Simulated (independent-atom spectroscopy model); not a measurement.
Peak areas are calculated for a homogeneous solid (computed cross sections, dipole angular factors, TPP-2M paths, tabulated binding energies of the elements, no chemical shifts). The TPP-2M gap parameter is set to 0, which shortens the paths if the solid is an insulator. Listed are full shells bound by more than 14 eV, with kinetic energy above 150 eV and area above 1 % of the strongest (a doublet is listed only if both partners pass the cuts on binding and kinetic energy, and then whole if its stronger partner passes 1 %); Auger lines and the 2s levels of N, O and F are left out, and shallow levels are bands in real solids. Conditions: photon energy 1486.7 eV, 60° between source and analyser; density 8.923 g/cm³.

Q: Every element of the compound shows at least one peak. Which elements are present, and in what ratio?

```
binding energy (eV)  relative intensity
               24.1                 7.3
               30.3                 3.5
               41.7                42.8
               52.0                 3.8
               75.1                19.6
               77.3                10.2
              122.5                11.5
              141.2                62.2
              146.2                32.2
              182.4                90.1
              191.2                62.1
              204.7                30.5
              339.7                47.9
              388.7                20.1
              480.5                16.4
              932.7               100.0
              952.3                50.3
             1096.7                27.6
```

In this model the signal per atom, relative to the largest, is 0.901 for the peak at 182.4, 0.311 for the peak at 141.2, 1.00 for the peak at 932.7.

A: YbCuAs₂. Assignments: 24.1 Yb 5p3/2, 30.3 Yb 5p1/2, 41.7 As 3d, 52.0 Yb 5s, 75.1 Cu 3p3/2, 77.3 Cu 3p1/2, 122.5 Cu 3s, 141.2 As 3p3/2, 146.2 As 3p1/2, 182.4 Yb 4d5/2, 191.2 Yb 4d3/2, 204.7 As 3s, 339.7 Yb 4p3/2, 388.7 Yb 4p1/2, 480.5 Yb 4s, 932.7 Cu 2p3/2, 952.3 Cu 2p1/2, 1096.7 Cu 2s. Intensity over signal per atom gives Yb 90.1/0.901 ≈ 100, As 62.2/0.311 ≈ 200, Cu 100.0/1.00 ≈ 100, in the ratio 1 : 2 : 1.
